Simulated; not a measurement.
ScAg, DFT, LDA, all-electron LAPW, scalar-relativistic, run on 1 thread of Arm Neoverse V1 on a shared host.

The cell is COD entry 1509537, as deposited and not checked against the literature; nothing was relaxed.

Command: `dft run input.yaml --threads 1 --pin off --max-ram 2048MiB --backend cpu --events-out ev --progress --plain --runs-dir out`

```yaml
crystal:
  lattice:
    - [3.412, 0.0, 0.0]
    - [0.0, 3.412, 0.0]
    - [0.0, 0.0, 3.412]
  atoms:
    - { symbol: Sc, position: [0.5, 0.5, 0.5] }
    - { symbol: Ag, position: [0.0, 0.0, 0.0] }
kpoints:
  mp_grid: { grid: [10, 10, 10] }
  band_path:
    path:
      - [0.0, 0.0, 0.0]
      - [0.0, 0.5, 0.0]
      - [0.5, 0.5, 0.0]
      - [0.0, 0.0, 0.0]
      - [0.5, 0.5, 0.5]
      - [0.0, 0.5, 0.0]
      - [0.5, 0.5, 0.5]
      - [0.5, 0.5, 0.0]
    npoints: 5
scf:
  occupations: { method: fermi_dirac, width: 0.05 }
hamiltonian:
  xc: lda
  pseudopotentials: { kind: all_electron, lapw: { basis_error: 0.0005 } }
output:
  forces: true
  stress: true
  eigenvalues: true
```

Problem. How large is the problem that the program sets up?

Solution. 56 irreducible k-points, 305 plane waves at Γ, 19 bands.

Problem. About how long does it take, and how much memory does it use?

Solution. 13 s of wall time for 8 SCF iterations, with a peak of 0.35 GiB. Times on shared machines scatter by tens of per cent.

Problem. And the same cell and mesh by frozen-core PAW, asked for forces, stress, eigenvalues, efg and the same band path, on the same hardware?

Solution. 4.4 s, peak memory 0.38 GiB.
